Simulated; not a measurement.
Crystal: Al3Cu2.

```
Cu Al
1.0
     4.09195    0.00000    0.00000
    -2.04598    3.54373    0.00000
     0.00000    0.00000    4.99278
Cu Al
2 3
Direct
  0.66667 0.33333 0.16049
  0.33333 0.66667 0.83951
  0.66667 0.33333 0.65007
  0.33333 0.66667 0.34993
  0.00000 0.00000 0.00000
```

The cell comes from a database or a generator and needn't be the stable form of this composition.

| Quantity | Value |
| --- | --- |
| Program | unnamed code |
| Task | relaxation of cell and atoms |
| Functional | revPBE |
| Potentials or basis | built-in PAW |
| Cutoff | 420 eV (not typed: the program's choice for these potentials) |
| k mesh | 8 × 8 × 6 |
| Occupations | fermi-dirac, width 0.05 eV |
| Spin | no spin polarisation |

At the start: volume 14.48 Å³/atom.

Q: How do energy, volume and symmetry change on relaxing?

A: It ends after 6 steps and the volume is 15.27 Å³/atom (+5.5 %); space group P-3m1 (No. 164, to 0.05 Å).

Step by step:
| step | energy change (eV) | largest force (eV/Å) | volume (Å³) |
| --- | --- | --- | --- |
| 1 | 0.0000 | 0.1165 | 72.40 |
| 2 | -0.0600 | 0.0555 | 74.91 |
| 3 | -0.0682 | 0.0086 | 76.22 |
| 4 | -0.0683 | 0.0081 | 76.31 |
| 5 | -0.0683 | 0.0031 | 76.36 |
| 6 | -0.0703 | 0.0030 | 76.36 |

Final structure:
```
Cu Al
1.0
     4.17057    0.00000    0.00000
    -2.08529    3.61182    0.00000
     0.00000    0.00000    5.06905
Cu Al
2 3
Direct
  0.66667 0.33333 0.15964
  0.33333 0.66667 0.84036
  0.66667 0.33333 0.64831
  0.33333 0.66667 0.35169
  0.00000 0.00000 0.00000
```

Caveat: the plane-wave basis is chosen anew once the cell has moved, so the energies of steps on either side of that aren't comparable; the PAW data sets come from PBE, with cores solved anew for the run's functional, which leaves a small shift of forces and pressure.

Timing: the revPBE cell relaxation behind this (5 atoms in its input) needed 26 s of wall time on 2 threads of Arm Neoverse V1, with a peak memory of 0.41 GiB. Command: `dft run input.yaml --threads 2 --pin off --max-ram 5632MiB --backend cpu --events-out ev --progress --plain --runs-dir out`. The host was shared, and the program was a development build.
